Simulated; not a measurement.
Crystal: TaS2.

```
Ta S
1.0
     3.33852    0.00000    0.00000
    -1.66926    2.89124    0.00000
     0.00000    0.00000   12.55107
Ta S
2 4
Direct
  0.00000 0.00000 0.75000
  0.00000 0.00000 0.25000
  0.33333 0.66667 0.37347
  0.66667 0.33333 0.87347
  0.66667 0.33333 0.62653
  0.33333 0.66667 0.12653
```

The cell is a database's computed one.

```yaml
Program: an electronic-structure code
Task: relaxation of cell and atoms
Functional: RPBE
Dispersion: D4
Potentials_or_basis: built-in PAW
Cutoff: "420 eV (not typed: the program's choice for these potentials)"
k_mesh: 9 × 9 × 3
Occupations: fermi-dirac, width 0.05 eV
Spin: no spin polarisation
```

At the start: volume 20.19 Å³/atom.

How do energy, volume and symmetry change on relaxing?

It ends after 7 steps and the volume is 18.21 Å³/atom (-9.8 %); space group P6_3/mmc (No. 194, to 0.05 Å).

Step by step:
```
step  energy change (eV)  largest force (eV/Å)  volume (Å³)
   1              0.0000                0.2894       121.15
   2             -0.0815                0.0282       115.89
   3             -0.1162                0.0487       112.38
   4             -0.1288                0.0486       108.08
   5             -0.1314                0.0137       109.05
   6             -0.1315                0.0001       109.27
   7             -0.1301                0.0003       109.27
```

Final structure:
```xyz
6
Lattice="3.2959 0.0000 0.0000 -1.6480 2.8543 0.0000 0.0000 0.0000 11.6149" Properties=species:S:1:pos:R:3 pbc="T T T"
Ta    0.0000    0.0000    8.7112
Ta    0.0000    0.0000    2.9037
S     0.0000    1.9029    4.4749
S     1.6480    0.9514   10.2823
S     1.6480    0.9514    7.1400
S     0.0000    1.9029    1.3326
```

Caveat: the plane-wave basis is chosen anew once the cell has moved, so the energies of steps on either side of that aren't comparable; the PAW data sets come from PBE, with cores solved anew for the run's functional, which leaves a small shift of forces and pressure.

The RPBE+D4 cell relaxation behind this (6 atoms in its input) took 18 s of wall time on 2 threads of Intel Xeon at 2.6 GHz (Ice Lake), with a peak memory of 0.52 GiB. Launch command: `dft run input.yaml --threads 2 --pin off --max-ram 5120MiB --backend cpu --events-out ev --progress --plain --runs-dir out`. The host was shared with other jobs. The program was a development build.
